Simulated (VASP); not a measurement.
# Si11C12 (a cell with a defect) in VASP: further runs, part 2 of 2

VASP 6.6.1. Earlier steps stand in the parts before.

## (4) Single point, PBEsol

File INCAR:

```
SYSTEM = Si11C12
  PREC = Accurate
  ENCUT = 450
  EDIFF = 1E-5
  ISMEAR = 0
  SIGMA = 0.03
  LREAL = Auto
  LASPH = .True.
  NELM = 120
  ALGO = Normal
  ISIF = 2
  LWAVE = .False.
  LCHARG = .False.
  GGA = PS
  NBANDS = 63
  LORBIT = 11
  KPAR = 4
```

File KPOINTS:

```
Automatic mesh
0
Gamma
  2 3 3
  0 0 0
```

File POSCAR:

```
Si11C12
1.0
    0.0000000000      6.5370000000      6.5370000000
    4.3580000000      0.0000000000      4.3580000000
    4.3580000000      4.3580000000      0.0000000000
Si C
11 12
Direct
    0.0000000000      0.0000000000      0.5000000000
    0.0000000000      0.5000000000      0.0000000000
    0.0000000000      0.5000000000      0.5000000000
    0.3333330000      0.0000000000      0.0000000000
    0.3333330000      0.0000000000      0.5000000000
    0.3333330000      0.5000000000      0.0000000000
    0.3333330000      0.5000000000      0.5000000000
    0.6666670000      0.0000000000      0.0000000000
    0.6666670000      0.0000000000      0.5000000000
    0.6666670000      0.5000000000      0.0000000000
    0.6666670000      0.5000000000      0.5000000000
    0.0833333333      0.1250000000      0.1250000000
    0.0833333333      0.1250000000      0.6250000000
    0.0833333333      0.6250000000      0.1250000000
    0.0833333333      0.6250000000      0.6250000000
    0.4166663333      0.1250000000      0.1250000000
    0.4166663333      0.1250000000      0.6250000000
    0.4166663333      0.6250000000      0.1250000000
    0.4166663333      0.6250000000      0.6250000000
    0.7500003333      0.1250000000      0.1250000000
    0.7500003333      0.1250000000      0.6250000000
    0.7500003333      0.6250000000      0.1250000000
    0.7500003333      0.6250000000      0.6250000000
```

Potentials or basis: VASP PAW PBE potentials, release 64 (Si, C).

Command:

```sh
$ cat potpaw_PBE.64/Si/POTCAR potpaw_PBE.64/C/POTCAR > POTCAR
$ mpirun -np 4 vasp_std > vasp.out
```

OUTCAR:

```text
SYSTEM = Si11C12
   PREC = Accurate
   ENCUT = 450
   EDIFF = 1E-5
   ISMEAR = 0
   LREAL = Auto
   LASPH = .True.
   NELM = 120
   ISIF = 2
   GGA = PS
   LORBIT = 11

 ion  position               nearest neighbor table
   1  0.000  0.000  0.500-  21 1.89  13 1.89  15 1.89  12 1.89   5 3.08   9 3.08   8 3.08  11 3.08
                             4 3.08   7 3.08   3 3.08   2 3.08   3 3.08   2 3.08
   2  0.000  0.500  0.000-  22 1.89  14 1.89  15 1.89  12 1.89   6 3.08  10 3.08   8 3.08  11 3.08
                             7 3.08   4 3.08   3 3.08   3 3.08   1 3.08   1 3.08
   3  0.000  0.500  0.500-  23 1.89  15 1.89  13 1.89  14 1.89   7 3.08  11 3.08  10 3.08   9 3.08
                             6 3.08   5 3.08   2 3.08   1 3.08   1 3.08   2 3.08
   4  0.333  0.000  0.000-  12 1.89  16 1.89  17 1.89  18 1.89   1 3.08   2 3.08   5 3.08   6 3.08
                             5 3.08   7 3.08   6 3.08   7 3.08   9 3.08  10 3.08   8 3.08
   5  0.333  0.000  0.500-  13 1.89  17 1.89  16 1.89  19 1.89   1 3.08   3 3.08   4 3.08   7 3.08
                             4 3.08   6 3.08   6 3.08   7 3.08   8 3.08  11 3.08   9 3.08
   6  0.333  0.500  0.000-  14 1.89  18 1.89  16 1.89  19 1.89   2 3.08   3 3.08   4 3.08   7 3.08
                             5 3.08   7 3.08   4 3.08   5 3.08  11 3.08   8 3.08  10 3.08
   7  0.333  0.500  0.500-  15 1.89  19 1.89  18 1.89  17 1.89   3 3.08   2 3.08   1 3.08   5 3.08
                             6 3.08   4 3.08   6 3.08   4 3.08   5 3.08  10 3.08   9 3.08  11 3.08
[... 738 lines left out ...]
  Total       -3.4422747     -3.0228135     -3.0228135     -0.2966173      0.4716869     -0.2966168
  in kB      -22.2112592    -19.5046878    -19.5046878     -1.9139216      3.0435573     -1.9139185
  external PRESSURE =     -20.4068782 kB  Pullay stress =       0.0000000 kB

 VOLUME and BASIS-vectors are now :
 -----------------------------------------------------------------------------
  energy-cutoff  :      450.00
  volume of cell :      248.30
      direct lattice vectors                 reciprocal lattice vectors
     0.000000000  6.537000000  6.537000000    -0.076487685  0.076487685  0.076487685
     4.358000000  0.000000000  4.358000000     0.114731528 -0.114731528  0.114731528
     4.358000000  4.358000000  0.000000000     0.114731528  0.114731528 -0.114731528

 POSITION                                       TOTAL-FORCE (eV/Angst)
 -----------------------------------------------------------------------------------
      2.17900      2.17900      0.00000         0.086499      0.019762     -0.775080
      2.17900      0.00000      2.17900         0.086499     -0.775080      0.019762
      4.35800      2.17900      2.17900         0.796504     -0.081027     -0.081027
      0.00000      2.17900      2.17900        -0.347010     -0.415946     -0.415946
      2.17900      4.35800      2.17900         0.425996      0.420156     -0.518277
      2.17900      2.17900      4.35800         0.425996     -0.518277      0.420156
[... 15 lines left out ...]
      3.26850      5.44750      7.62650         0.108777     -0.163983     -0.162548
      5.44750      7.62650      7.62650         0.165658     -0.117238     -0.117238
 -----------------------------------------------------------------------------------
    total drift:                               -0.004697     -0.000218     -0.000218

  FREE ENERGIE OF THE ION-ELECTRON SYSTEM (eV)
  ---------------------------------------------------
  free  energy   TOTEN  =      -177.1588153380 eV

  energy  without entropy=     -177.1553741735  energy(sigma->0) =     -177.15709476

 total charge

# of ion       s       p       d       tot
------------------------------------------
    1        0.709   0.970   0.000   1.679
    2        0.709   0.970   0.000   1.679
    3        0.709   0.971   0.000   1.680
    4        0.712   0.971   0.000   1.683
    5        0.709   0.974   0.000   1.683
    6        0.709   0.974   0.000   1.683
[... 15 lines left out ...]
   22        0.836   1.697   0.000   2.533
   23        0.835   1.698   0.000   2.534
--------------------------------------------------
tot         18.030  30.234   0.000  48.264
```

OSZICAR:

```text
N       E                     dE             d eps       ncg     rms          rms(c)
DAV:   1     0.238838872220E+03    0.23884E+03   -0.38616E+04  1008   0.117E+03
DAV:   2    -0.167132892090E+03   -0.40597E+03   -0.38747E+03  1240   0.220E+02
DAV:   3    -0.194262818225E+03   -0.27130E+02   -0.26799E+02  1232   0.551E+01
DAV:   4    -0.194917931084E+03   -0.65511E+00   -0.65265E+00  1256   0.917E+00
DAV:   5    -0.194933914806E+03   -0.15984E-01   -0.15971E-01  1232   0.142E+00    0.283E+01
DAV:   6    -0.177999092713E+03    0.16935E+02   -0.52211E+01  1177   0.206E+01    0.132E+01
DAV:   7    -0.177361536294E+03    0.63756E+00   -0.67630E+00  1232   0.772E+00    0.575E+00
DAV:   8    -0.177250462373E+03    0.11107E+00   -0.17001E+00  1360   0.362E+00    0.301E+00
DAV:   9    -0.177163790005E+03    0.86672E-01   -0.60728E-01  1264   0.207E+00    0.756E-01
DAV:  10    -0.177158815570E+03    0.49744E-02   -0.62685E-02  1192   0.953E-01    0.389E-01
DAV:  11    -0.177158832762E+03   -0.17191E-04   -0.14882E-02  1200   0.395E-01    0.247E-01
DAV:  12    -0.177158812426E+03    0.20336E-04   -0.24470E-03  1248   0.161E-01    0.108E-01
DAV:  13    -0.177158815254E+03   -0.28283E-05   -0.45636E-04  1216   0.710E-02    0.261E-02
DAV:  14    -0.177158815338E+03   -0.83735E-07   -0.60934E-05  1112   0.283E-02
   1 F= -.17715882E+03 E0= -.17715709E+03  d E =-.344116E-02
```

stdout:

```text
POSCAR found type information on POSCAR SiC
 POSCAR found :  2 types and      23 ions
 scaLAPACK will be used
 -----------------------------------------------------------------------------
|                                                                             |
|                                                                             |
|     You enforced a specific xc type in the INCAR file but a different       |
|     I HOPE YOU KNOW WHAT YOU ARE DOING!                                     |
|                                                                             |
 -----------------------------------------------------------------------------

 LDA part: xc-table for (Slater+PW92), standard interpolation
 POSCAR, INCAR and KPOINTS ok, starting setup
 FFT: planning ... GRIDC
 FFT: planning ... GRID_SOFT
 FFT: planning ... GRID
 WAVECAR not read
 entering main loop
```

It took 50 s on 4 MPI ranks of Intel Xeon 6975P-C (Granite Rapids), shared host; peak memory 0.38 GiB.

What came out:

```
Free energy                                           : -177.1588 eV
Largest force                                         : 1.672 eV/Å
Band gap on the k mesh                                : none (metal or under the smearing width)
Valence electrons inside the program's atomic spheres : Si 1.68, 1.69; C 2.38, 2.53, 2.52
```

Forces in eV/Å, atoms in the order of the input:
```
Si   0.086  0.020 -0.775
Si   0.086 -0.775  0.020
Si   0.797 -0.081 -0.081
Si  -0.347 -0.416 -0.416
Si   0.426  0.420 -0.518
Si   0.426 -0.518  0.420
Si   0.192 -0.082 -0.082
Si  -0.703  0.873  0.873
Si  -0.635  0.590  0.608
Si  -0.635  0.608  0.590
Si  -0.104  0.122  0.122
C    0.966  0.870  0.870
C   -0.875 -1.131  0.867
C   -0.875  0.867 -1.131
C   -0.081  0.060  0.060
C    0.251  0.034  0.034
C   -0.030 -0.197  0.083
C   -0.030  0.083 -0.197
C   -0.084  0.027  0.027
C    0.784 -0.932 -0.932
C    0.109 -0.163 -0.164
C    0.109 -0.164 -0.163
C    0.166 -0.117 -0.117
```

Levels at points of the mesh, in eV from the Fermi level:
| k point | band 42 | band 43 | band 44 | band 45 | band 46 | band 47 | band 48 | band 49 | band 50 | band 51 |
| --- | --- | --- | --- | --- | --- | --- | --- | --- | --- | --- |
| (0.00, 0.00, 0.00) | -1.20 | -0.80 | -0.53 | -0.53 | 0.28 | 0.76 | 0.80 | 1.27 | 2.26 | 2.31 |
| (0.50, 0.00, 0.00) | -1.16 | -1.09 | -0.62 | -0.62 | -0.34 | 0.75 | 0.78 | 1.28 | 1.29 | 2.29 |

Caveat: the k mesh is coarse (spacing up to 0.42 Å⁻¹), so the values aren't converged; the cutoff is under 1.25 times the usual one of these potentials, so pressure, stress and relaxed cells hold a basis-set (Pulay) error; the PAW data sets were made with another functional, which shifts forces and pressure a little.
